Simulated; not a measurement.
Runs of the program on TiSi. It takes space group Amm2 (No. 38, orthorhombic). Conventional cell: a = 3.799 Å, b = 3.613 Å, c = 4.279 Å, α = 90.00°, β = 90.00°, γ = 90.00°. Around Ti (site symmetry mm2) lie 8 Si at 2.62 to 2.90 Å and 4 Ti at 2.80 Å. Si (site symmetry mm2) has 8 Ti at 2.62 to 2.90 Å and 4 Si at 2.80 Å as nearest neighbours. The cell comes from a database or a generator and needn't be the stable form of this composition.

```tsv
task	level	U	points for each segment of the path	hubbard projectors	double counting	gap on the mesh (eV)	pressure (GPa)	largest force (eV/Å)
band structure	RPBE	-	14	-	-	none	2.7	0.05
single point	PBEsol+U	Ti d U = 8 eV	-	ortho-atomic (the default)	fll (the default)	none	17.8	(a)
single point	PBEsol+U	Ti d U = 5 eV	-	ortho-atomic (the default)	fll (the default)	none	4.9	0.08
band structure	PBEsol	-	14	-	-	none	(c)	0.04
single point	PBEsol+U	Ti d U = 4 eV	-	ortho-atomic (the default)	fll (the default)	none	2.3	0.06
band structure	LDA	-	14	-	-	none	(b)	0.03
band structure	BLYP	-	14	-	-	none	5.9	0.03
single point	PBEsol+U	Ti d U = 6 eV	-	ortho-atomic (the default)	fll (the default)	none	8.1	0.09
```

Alike in all rows: potentials or basis built-in PAW; no spin polarisation; cell as given; k mesh 7 × 10 × 10; cutoff (eV) 420; smearing fermi-dirac 0.05 eV.

Problem. Fill in the values left out.

Solution. (a) 0.12; (b) -8.0; (c) -4.5.

Caveats: the PAW data sets come from PBE, with cores solved anew for the run's functional, which leaves a small shift of forces and pressure; U without spin polarisation on a metal has little footing (some runs); the U is typed as a test and isn't derived for this compound (some runs).

A gap of «none» marks a metal or a gap under the smearing width.

Runs at the PBE level aren't shown here.

Wall times with 2 atoms in the input: PBEsol band structure, 5.4 s; PBEsol+U single point (4 runs), 5.1 to 6.6 s each; BLYP band structure, 5.4 s; RPBE band structure, 5.5 s; LDA band structure, 6.7 s. They ran on 2 threads of Arm Neoverse V1. Launch command: `dft run input.yaml --threads 2 --pin off --max-ram 5632MiB --backend cpu --events-out ev --progress --plain --runs-dir out`. This isn't a like-for-like benchmark. The hosts were shared with other jobs. The program was a development build.
